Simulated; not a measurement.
Relaxation of Si31Sb

Level of theory: DFT PBE, scalar-relativistic, plane waves, PAW. Settings: 420 eV cutoff, 2×2×2 k-mesh, shifted by half a step, Gaussian smearing of 0.01 eV, collinear spin.

What was changed: Sb on a Si site (Wyckoff letter a), charge +0, atoms relaxed at the host's cell.

Spin-orbit coupling is left out, which matters for the bands and energies of heavy elements.

In a supercell of 32 atoms the defect feels its periodic images, and the cell reads as a metal on the mesh, so a level in the gap can't be told from a carrier in the bands.

Command:

```bash
dft run input.yaml --threads 4 --pin off --max-ram 8192MiB --backend cpu --events-out ev --progress --plain --runs-dir out
```

Input:

```yaml
crystal:
  lattice:
    - [5.4700937543, 5.4700937543, -5.4700937543]
    - [-5.4700937543, 5.4700937543, 5.4700937543]
    - [5.4700937543, -5.4700937543, 5.4700937543]
  atoms:
    - { symbol: Sb, position: [0.4993461939, 0.7506975433, 1.0133725998], spin: 0.2 }
    - { symbol: Si, position: [0.25, 0.75, 0.25] }
    - { symbol: Si, position: [0.0, 0.75, 0.5] }
    - { symbol: Si, position: [0.5, 1.0, 0.75] }
    - { symbol: Si, position: [0.75, 0.75, 0.75] }
    - { symbol: Si, position: [0.25, 1.0, 1.0] }
    - { symbol: Si, position: [0.0, 0.0, 0.25] }
    - { symbol: Si, position: [0.5, 0.25, 0.5] }
    - { symbol: Si, position: [0.75, 0.0, 0.5] }
    - { symbol: Si, position: [0.25, 0.25, 0.75] }
    - { symbol: Si, position: [0.0, 0.25, 0.0] }
    - { symbol: Si, position: [0.5, 0.5, 0.25] }
    - { symbol: Si, position: [0.75, 0.25, 0.25] }
    - { symbol: Si, position: [0.25, 0.5, 0.5] }
    - { symbol: Si, position: [0.0, 0.5, 0.75] }
    - { symbol: Si, position: [0.75, 0.5, 0.0] }
    - { symbol: Si, position: [0.2488568383, 0.4975924377, 0.7539236548], spin: 0.2 }
    - { symbol: Si, position: [0.0, 0.5, 0.0] }
    - { symbol: Si, position: [0.75, 0.5, 0.25] }
    - { symbol: Si, position: [0.25, 0.75, 0.5] }
    - { symbol: Si, position: [0.5, 0.5, 0.5] }
    - { symbol: Si, position: [0.0, 0.75, 0.75] }
    - { symbol: Si, position: [0.7448030536, 0.7457135369, -0.0177444325], spin: 0.2 }
    - { symbol: Si, position: [0.25, 0.0, 0.25] }
    - { symbol: Si, position: [0.5124714305, 0.7493124473, 0.268341238], spin: 0.2 }
    - { symbol: Si, position: [0.0, 0.0, 0.5] }
    - { symbol: Si, position: [0.75, 0.0, 0.75] }
    - { symbol: Si, position: [0.25, 0.25, 0.0] }
    - { symbol: Si, position: [0.4993687461, -0.0050851572, -0.0043976658], spin: 0.2 }
    - { symbol: Si, position: [0.0, 0.25, 0.25] }
    - { symbol: Si, position: [0.75, 0.25, 0.5] }
    - { symbol: Si, position: [0.5, 0.25, 0.75] }
  host:
    lattice:
      - [0.0, 2.7350468771, 2.7350468771]
      - [2.7350468771, 0.0, 2.7350468771]
      - [2.7350468771, 2.7350468771, 0.0]
    atoms:
      - { symbol: Si, position: [0.75, 0.75, 0.75] }
      - { symbol: Si, position: [0.5, 0.5, 0.5] }
basis:
  ecutwfc: 420
  xc_grid: 2
kpoints:
  mp_grid: { grid: [2, 2, 2], shift: [0.5, 0.5, 0.5] }
hamiltonian:
  xc: pbe
scf:
  occupations: { method: gaussian, width: 0.01 }
output:
  forces: true
  stress: false
  eigenvalues: true
  populations: true
  charged_corrections:
    defect_position: [0.5, 0.75, 1.0]
    epsilon: [[12.9823, 0.0, 0.0], [0.0, 12.9823, 0.0], [0.0, 0.0, 12.9823]]
  write_density: true
  write_potential: true
  elf: true
  volumetric_format: npy
magnetization:
  spin_polarized: true
relax:
  adjacent_minimum: "off"
  f_tol: 0.025
  max_steps: 45
```

F is the free energy.

Steps:

```csv
step,F − F(1) (eV),largest force component (eV/Å)
1,0.0000,2.491
2,-1.0174,0.494
3,-1.0656,0.012
4,-1.0656,0.012
```

Relaxed structure:

```yaml
crystal:
  lattice:
    - [5.47009, 5.47009, -5.47009]
    - [-5.47009, 5.47009, 5.47009]
    - [5.47009, -5.47009, 5.47009]
  atoms:
    - { symbol: Sb, position: [0.50019, 0.74966, 0.00074] }
    - { symbol: Si, position: [0.24617, 0.74958, 0.25184] }
    - { symbol: Si, position: [0.00003, 0.74967, 0.50069] }
    - { symbol: Si, position: [0.49995, 0.00089, 0.74623] }
    - { symbol: Si, position: [0.75161, 0.74960, 0.74630] }
    - { symbol: Si, position: [0.24647, 0.00142, 0.00069] }
    - { symbol: Si, position: [0.00558, 0.00326, 0.25408] }
    - { symbol: Si, position: [0.50018, 0.24969, 0.50070] }
    - { symbol: Si, position: [0.75419, 0.00376, 0.50596] }
    - { symbol: Si, position: [0.24860, 0.24414, 0.74863] }
    - { symbol: Si, position: [0.00015, 0.24965, 0.00062] }
    - { symbol: Si, position: [0.49997, 0.49550, 0.25173] }
    - { symbol: Si, position: [0.75410, 0.25508, 0.25410] }
    - { symbol: Si, position: [0.24866, 0.49828, 0.49506] }
    - { symbol: Si, position: [0.99456, 0.49785, 0.74873] }
    - { symbol: Si, position: [0.75198, 0.49609, 0.00065] }
    - { symbol: Si, position: [0.22854, 0.47804, 0.72876] }
    - { symbol: Si, position: [0.00118, 0.49798, 0.00031] }
    - { symbol: Si, position: [0.75173, 0.50230, 0.25203] }
    - { symbol: Si, position: [0.24827, 0.74955, 0.50118] }
    - { symbol: Si, position: [0.50006, 0.49802, 0.50132] }
    - { symbol: Si, position: [0.00131, 0.74970, 0.74925] }
    - { symbol: Si, position: [0.77172, 0.74965, 0.00011] }
    - { symbol: Si, position: [0.25294, 0.00129, 0.25213] }
    - { symbol: Si, position: [0.50023, 0.74965, 0.27258] }
    - { symbol: Si, position: [0.99906, 0.99696, 0.49920] }
    - { symbol: Si, position: [0.75174, 0.00126, 0.75300] }
    - { symbol: Si, position: [0.24836, 0.25051, 0.00008] }
    - { symbol: Si, position: [0.50018, 0.02124, 0.00028] }
    - { symbol: Si, position: [0.99932, 0.24859, 0.24812] }
    - { symbol: Si, position: [0.74739, 0.24863, 0.49912] }
    - { symbol: Si, position: [0.50042, 0.25076, 0.74927] }
```

The run converged. It took 72 s on 4 threads of Intel(R) Xeon(R) 6975P-C (Granite Rapids), on a shared host, peak memory 1.8 GiB.